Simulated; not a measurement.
**CrO$_{2}$ as a strained film**

All numbers below come from DFT PBEsol, scalar-relativistic, plane waves, PAW. (420 eV cutoff, 8×8×12 k-mesh, Gaussian smearing of 0.10 eV, collinear spin)

Starting point, cell and atoms relaxed:

```
CELL_PARAMETERS angstrom
4.39222 0.00000 0.00000
0.00000 4.39222 0.00000
0.00000 0.00000 2.88773
ATOMIC_POSITIONS crystal
Cr 0.00000 0.00000 0.50000
Cr 0.50000 0.50000 0.00000
O 0.19670 0.19670 0.00000
O 0.30330 0.69670 0.50000
O 0.80330 0.80330 0.00000
O 0.69670 0.30330 0.50000
```

The a-b plane is strained alike in both directions, as on a substrate, while c and the atoms relax within the symmetry that the strain leaves. Stress is positive in compression; energies are free energies at the smearing used, per atom. In a metal the modulus and the response of c depend on the k mesh and the smearing, and in simple metals such as Al they can be off by tens of per cent.

```csv
strain (%),c (Å),σ in plane (GPa),ΔE (meV/atom)
-4.5,2.9954,21.91,54.24
-3.0,2.9569,13.95,23.40
-1.5,2.9209,6.66,5.68
+0.0,2.8877,0.00,0.00
+1.5,2.8575,-6.00,5.32
+3.0,2.8303,-11.23,20.51
+4.5,2.8059,-15.61,44.27
```

Question: Get the biaxial modulus twice, from the stresses and from the energies of the innermost pair.

Answer: From stress: M = −Δσ/Δε = (6.66 − (-6.00)) / 0.030 = 422 GPa. Two in-plane directions each store σε/2, so the energy density is Mε²: M = (mean ΔE)/(V ε²) = 5.50 meV / (9.285 Å³ × 0.015²) × 0.16022 GPa Å³/meV = 422 GPa. The two agree.

Question: How well does Mε², with M from the stresses, predict the outermost points?

Answer: 49.5 meV predicted against 54.2 computed at -4.5 %; 49.5 meV predicted against 44.3 computed at +4.5 %. Compression costs more than stretching, the usual sign of bonds that stiffen as they shorten.

Question: How does c respond, and up to what thickness can a film with 1 % or 2 % misfit stay coherent on a thick substrate?

Answer: c answers with ε_c = −0.73 ε. In an isotropic solid that ratio is 2ν/(1 − ν), so ν = r/(2 + r) = 0.27. A film of thickness h stores Mε²h per area, 42.2 mJ/m² per nm at 1 %. The Matthews–Blakeslee balance for pure edge misfit dislocations, h = b/(8πf(1 + ν)) × (ln(h/b) + 1), with b taken as the in-plane vector a = 4.39 Å, solved by iteration, gives 4.6 nm at f = 1 % and 1.6 nm at 2 %. This is an isotropic estimate in which the moduli cancel; the real Burgers vector, glide system, anisotropy and slow kinetics can shift it by a factor of a few, mostly upward.

Wall-clock times with 6 atoms in the input, where recorded: PBEsol single point, 15 s on one thread of Intel Xeon 6975P-C (Granite Rapids); PBEsol cell relaxation (6 runs), 37 to 61 s each on one thread of AMD EPYC 9R45 (Zen 5). Launch command: `dft run input.yaml --threads 1 --pin off --max-ram 2560MiB --backend cpu --events-out ev --progress --plain --runs-dir out`. This isn't a like-for-like benchmark. The hosts were shared, so the times are rough. The program was a development build.
